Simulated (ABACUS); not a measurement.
Crystal: SnS2 (Berndtite-2T).

```
Sn S
1.0
     3.63900    0.00000    0.00000
    -1.81950    3.15147    0.00000
     0.00000    0.00000    5.86800
Sn S
1 2
Cartesian
  0.0000 0.0000 0.0000
  1.8195 1.0505 4.4010
  0.0000 2.1010 1.4670
```

```yaml
Program: ABACUS 3.10.1
Task: single point
Functional: PBE
Potentials_or_basis: PseudoDojo NC SR 0.4.1 PBE standard
Cutoff: 993 eV
Density_cutoff: 3973 eV
Basis: plane waves
k_mesh: 8 × 8 × 5
Occupations: fermi-dirac, width 0.05 eV
Spin: no spin polarisation
```

On this cell: pressure 4.6 GPa; largest force 0.287 eV/Å; band gap on the k mesh 1.44 eV, indirect (least direct gap 1.95 eV).

The same run follows on a disturbed copy (atoms moved at random, drawn with an rms of 0.05 Å):

```
Sn S
1.0
     3.63900    0.00000    0.00000
    -1.81950    3.15147    0.00000
     0.00000    0.00000    5.86800
Sn S
1 2
Cartesian
  -0.0149 -0.0362 0.0265
  1.7978 1.0480 4.3950
  0.0082 2.1044 1.4353
```

**Question.** What changes?

**Answer.** The energy moves by +11.7 meV/atom; pressure 5.3 GPa; largest force 0.909 eV/Å; band gap on the k mesh 1.43 eV, indirect (least direct gap 1.94 eV).

Forces on the atoms (eV/Å):
```
Sn   0.095  0.276 -0.843
S    0.046 -0.105 -0.039
S   -0.141 -0.170  0.882
```

Stress tensor (GPa, compression positive):
```
 5.45  0.13 -0.56
 0.13  5.20 -0.18
-0.56 -0.18  5.24
```

Caveats: spin-orbit coupling is left out, which moves the levels of the heavy elements; an odd mesh through Γ misses points on the zone boundary, where band edges often lie; this functional lacks dispersion, which binds the layers, so the pressure and a relaxed spacing across them are unreliable (some runs).

Cost: of two timed runs behind this (PBE single point; inputs of 3 atoms), the shorter took 26 s of wall time and the longer 1.9 min, on 4 MPI ranks of Intel Xeon Platinum 8259CL (Skylake/Cascade Lake). Launch command: `OMP_NUM_THREADS=1 mpirun -np 4 abacus > log`. The hosts were shared with other jobs, which can slow a run.
